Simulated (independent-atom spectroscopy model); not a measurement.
## Microprobe k-ratios of EuMg₂

Material: EuMg₂, density 3.654 g/cm³ (from a cell in the Crystallography Open Database). Simulated microprobe data: single-scattering Monte Carlo (8000 tracks, Dirac elastic cross sections, Joy-Luo stopping), k-ratios against notional pure-element standards, absorption on the way out, no fluorescence or Coster-Kronig feeding. H to Be give no line.

Beam 20 keV at normal incidence, take-off angle 52.5°.

| line | mass share (%) | k-ratio | k / mass fraction | escaping fraction | mean depth (nm) |
| --- | --- | --- | --- | --- | --- |
| Eu Lα | 75.8 | 0.691 | 0.91 | 0.94 | 630 |
| Mg Kα | 24.2 | 0.104 | 0.43 | 0.30 | 790 |

Run: 0.93 s of CPU time on 1 thread of Intel(R) Xeon(R) Processor @ 2.60GHz (shared host), peak memory 0.87 GiB. The time includes the standards where they had not yet been cached.
